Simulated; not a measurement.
# SrCd on a mismatched substrate

All numbers below come from an electronic-structure code, DFT PBEsol, scalar-relativistic, plane waves, PAW. Settings: 420 eV cutoff, 14×14×14 k-mesh, Gaussian smearing of 0.10 eV, no spin polarisation.

Starting point, cell and atoms relaxed:

```
Sr Cd
1.0
     3.97980    0.00000    0.00000
     0.00000    3.97980    0.00000
     0.00000    0.00000    3.97980
Sr Cd
1 1
Direct
  0.50000 0.50000 0.50000
  0.00000 0.00000 0.00000
```

The a-b plane is strained alike in both directions, as on a substrate, while c and the atoms relax within the symmetry that the strain leaves. Stress is positive in compression; energies are free energies at the smearing used, per atom. In a metal the modulus and the response of c depend on the k mesh and the smearing, and in simple metals such as Al they can be off by tens of per cent.

```
strain (%) c (Å)  σ in plane (GPa)  ΔE (meV/atom)
      -6.0  4.2608              2.40          31.68
      -4.0  4.1410              1.82          15.01
      -2.0  4.0462              0.99           3.74
      +0.0  3.9798             -0.04           0.00
      +2.0  3.9097             -0.94           3.87
      +4.0  3.8402             -1.74          14.56
      +6.0  3.7781             -2.45          31.04
```

Q: Get the biaxial modulus twice, from the stresses and from the energies of the innermost pair.

A: From stress: M = −Δσ/Δε = (0.99 − (-0.94)) / 0.040 = 48 GPa. Two in-plane directions each store σε/2, so the energy density is Mε²: M = (mean ΔE)/(V ε²) = 3.81 meV / (31.518 Å³ × 0.020²) × 0.16022 GPa Å³/meV = 48 GPa. The two agree.

Q: How well does Mε², with M from the stresses, predict the outermost points?

A: 34.2 meV predicted against 31.7 computed at -6.0 %; 34.2 meV predicted against 31.0 computed at +6.0 %. The departures hold terms beyond second order and the noise of the energies.

Q: How does c respond, and up to what thickness can a film with 1 % or 2 % misfit stay coherent on a thick substrate?

A: c answers with ε_c = −0.86 ε. In an isotropic solid that ratio is 2ν/(1 − ν), so ν = r/(2 + r) = 0.30. A film of thickness h stores Mε²h per area, 4.8 mJ/m² per nm at 1 %. The Matthews–Blakeslee balance for pure edge misfit dislocations, h = b/(8πf(1 + ν)) × (ln(h/b) + 1), with b taken as the in-plane vector a = 3.98 Å, solved by iteration, gives 4.0 nm at f = 1 % and 1.4 nm at 2 %. This is an isotropic estimate in which the moduli cancel; the real Burgers vector, glide system, anisotropy and slow kinetics can shift it by a factor of a few, mostly upward.

Wall-clock times with 2 atoms in the input, where recorded: PBEsol single point, 1.9 s; PBEsol cell relaxation (6 runs), 20 to 25 s each. They ran on one thread of AMD EPYC 9R45 (Zen 5). Launch command: `dft run input.yaml --threads 1 --pin off --max-ram 2560MiB --backend cpu --events-out ev --progress --plain --runs-dir out`. Each time covers all that its run computed. The hosts were shared, so the times are rough. The program was a development build.
